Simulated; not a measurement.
Relaxed bulk NbN:

```yaml
crystal:
  lattice:
    - [2.93497, 0.00000, 0.00000]
    - [-1.46748, 2.54176, 0.00000]
    - [0.00000, 0.00000, 2.85655]
  atoms:
    - { symbol: Nb, position: [0.00000, 0.00000, 0.50000] }
    - { symbol: N, position: [0.66667, 0.33333, 0.00000] }
```

Miller indices refer to the conventional cell of P-6m2 (No. 187), a = 2.935 Å, b = 2.935 Å, c = 2.857 Å, α = 90.00°, β = 90.00°, γ = 120.00°.

The (101) slab of 12 planes, 9.8 Å thick with 15 Å of vacuum as cut; outer planes N (top) and Nb (bottom).

Level of theory: DFT PBEsol, scalar-relativistic, plane waves, PAW. Plane waves to 420 eV, a k mesh through Γ of 13×9×1 on the computed 12-atom cell and Gaussian smearing (0.10 eV); no spin polarisation. A dipole correction removes the field between periodic images along c.

With the atoms at the bulk's places:

```yaml
Surface_energy_mean_of_both_faces: 3.29 J/m²
Work_function: 3.71 eV (top), 3.63 eV (bottom)
```

Q: What changes when all atoms relax within this surface cell and its symmetry?

A: The energy falls by 0.183 J/m² a face, and the largest move is 0.16 Å.

For the relaxed slab, the surface energy (mean of both faces) is 3.11 J/m², the work function is 3.40 eV (top), 3.52 eV (bottom) and the dipole of the slab along +c, per cell is 0.01 e·Å.

```
plane (bottom to top) atoms spacing to next, bulk (Å) relaxed (Å) change (%)
                    1     Nb                      0.316        0.317         0.0
                    2      N                      1.582        1.531        -3.3
                    3     Nb                      0.316        0.299        -5.6
                    4      N                      1.582        1.608        +1.6
                    5     Nb                      0.316        0.313        -1.1
                    6      N                      1.582        1.581        -0.1
                    7     Nb                      0.316        0.317        +0.3
                    8      N                      1.582        1.594        +0.7
                    9     Nb                      0.316        0.303        -4.2
                   10      N                      1.582        1.562        -1.3
                   11     Nb                      0.316        0.247       -22.0
                   12      N
```

In some of the runs charge leaks into the vacuum, so their work functions can be off.

The reference crystal is a form of NbN, which isn't its usual structure.

Wall time of the runs, where recorded: PBEsol cell relaxation (2 atoms), 38 s; PBEsol single point (2 runs, 2 to 12 atoms), 19 s to 2.4 min each; PBEsol relaxation (12 atoms), 13 min. They ran on one thread (processor not recorded). Each time covers all that its run computed. The program was a development build.
